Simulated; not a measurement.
A 6-atom cell of Ti2FeNiSb2 (R3m) from a materials database was relaxed with 4 functionals in a PAW code, cell and atoms free, the symmetry of the start kept (meshes: PBE 6×6×6, r2SCAN 6×6×6, PBEsol 6×6×6, LDA 6×6×6). (Simulation; spin polarisation is off.)

The PBEsol result:
```cif
data_structure
_symmetry_space_group_name_H-M 'R3m:H'
_symmetry_Int_Tables_number 160
_cell_length_a 4.1509
_cell_length_b 4.1509
_cell_length_c 20.0981
_cell_angle_alpha 90.000
_cell_angle_beta 90.000
_cell_angle_gamma 120.000
_cell_volume 299.90
loop_
_atom_site_label
_atom_site_type_symbol
_atom_site_symmetry_multiplicity
_atom_site_Wyckoff_symbol
_atom_site_fract_x
_atom_site_fract_y
_atom_site_fract_z
_atom_site_occupancy
Ti1 Ti 3 a 0.33333 0.66667 0.03864 1
Ti2 Ti 3 a 0.66667 0.33333 0.21205 1
Fe1 Fe 3 a 0.66667 0.33333 0.33069 1
Ni1 Ni 3 a 0.33333 0.66667 0.16765 1
Sb1 Sb 3 a 0.00000 0.00000 0.12364 1
Sb2 Sb 3 a 0.33333 0.66667 0.29399 1
```

The symmetry is R3m (No. 160, trigonal); a = 4.151 Å, c = 20.098 Å in the conventional setting, 16.66 Å³ an atom. Ti is surrounded by 3 Fe at 2.54 Å and 1 Ni at 2.59 Å and 6 Sb at 2.86–2.94 Å; Ti is surrounded by 1 Fe at 2.38 Å and 3 Ni at 2.56 Å and 6 Sb at 2.91–2.98 Å; Fe is surrounded by 4 Ti at 2.38–2.54 Å and 4 Sb at 2.51–2.54 Å; Ni is surrounded by 4 Sb at 2.54–2.55 Å and 4 Ti at 2.56–2.59 Å; Sb is surrounded by 1 Fe at 2.54 Å and 3 Ni at 2.55 Å and 6 Ti at 2.94–2.98 Å; Sb is surrounded by 3 Fe at 2.51 Å and 1 Ni at 2.54 Å and 6 Ti at 2.86–2.91 Å.

**Question.** Order the functionals by the relaxed volume, smallest first.
A. PBEsol
B. LDA
C. r2SCAN
D. PBE

**Answer.** B (16.21 Å³/atom), A (16.66 Å³/atom), C (16.97 Å³/atom), D (17.32 Å³/atom).

**Question.** How does the cell change with LDA?

**Answer.** a = 4.114 Å, c = 19.906 Å; the volume differs by -2.7 % from PBEsol's. Around Ti lie 3 Fe at 2.51 Å and 1 Ni at 2.57 Å and 6 Sb at 2.84–2.92 Å; around Ti lie 1 Fe at 2.36 Å and 3 Ni at 2.53 Å and 6 Sb at 2.88–2.95 Å; around Fe lie 4 Ti at 2.36–2.51 Å and 4 Sb at 2.49–2.52 Å (further sites aren't listed).

**Question.** How does the cell change with PBE?

**Answer.** a = 4.205 Å, c = 20.363 Å; the volume differs by +4.0 % from PBEsol's. Around Ti lie 3 Fe at 2.57 Å and 1 Ni at 2.63 Å and 6 Sb at 2.90–2.98 Å; around Ti lie 1 Fe at 2.41 Å and 3 Ni at 2.59 Å and 6 Sb at 2.94–3.03 Å; around Fe lie 4 Ti at 2.41–2.57 Å and 4 Sb at 2.54–2.57 Å (further sites aren't listed).

**Question.** Held at the r2SCAN cell, what mean stress does LDA find, and does its sign point to its own minimum?

**Answer.** Yes. LDA -6.65 GPa, and its relaxed volume is -4.5 % from r2SCAN's. Compression counts positive, so a positive stress asks for a larger cell.

Wall time of the runs with 6 atoms in the input: LDA single point, 16 s; PBE band structure, 18 s; PBE relaxation, 25 s; LDA relaxation, 27 s; PBEsol relaxation, 32 s; r2SCAN relaxation, 1.7 min. They ran on 4 threads of Arm Neoverse V1. Launch command: `dft run input.yaml --threads 4 --pin off --max-ram 5529MiB --backend cpu --events-out ev --progress --plain --runs-dir out`. Each time covers all that its run computed. The hosts were shared, and the program was a development build.
